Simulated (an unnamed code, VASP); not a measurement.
**TiH in VASP and in the unnamed code**

```
CELL_PARAMETERS angstrom
2.85827 0.00000 0.00000
-1.42913 2.47533 0.00000
0.00000 0.00000 5.22797
ATOMIC_POSITIONS crystal
Ti 0.00000 0.00000 0.50000
Ti 0.00000 0.00000 0.00000
H 0.33333 0.66667 0.25000
H 0.66667 0.33333 0.75000
```

Change from the starting cell: volume scaled by 0.98.

Alike in both runs: task single point; functional PBE; k mesh 11 × 11 × 5; occupations fermi-dirac, width 0.05 eV; no spin polarisation.

|  | VASP | unnamed code |
| --- | --- | --- |
| version | VASP 6.6.1 | unnamed code |
| potentials or method | VASP PAW PBE potentials, release 64 (Ti_sv, H) | unnamed-code PAW |
| plane-wave cutoff (eV) | 520 | 420 |
| valence electrons in the cell | 26 | 26 |

VASP gave:

* gap on the k mesh at the Fermi level (eV): none
* pressure (GPa): 2.2
* largest component of the traceless stress (GPa): 1.70

Task: Estimate the unnamed code's values.

Result: gap on the k mesh at the Fermi level (eV): none; pressure (GPa): 2.3; largest component of the traceless stress (GPa): 1.64.

A gap of «none» marks a metal or a gap that the smearing closes. The functional is the same, so the differences come from potentials, cutoffs and numerics.

Run times:

- unnamed code: 2.4 s of wall time on 2 threads of an Intel Xeon at 2.5 GHz (Skylake/Cascade Lake), started by `dft run input.yaml --threads 2 --pin off --max-ram 5120MiB --backend cpu --events-out ev --progress --plain --runs-dir out`.

Each run was timed once on a shared host, so it is rough. A run may also have computed things that aren't shown. The unnamed code was a development build.
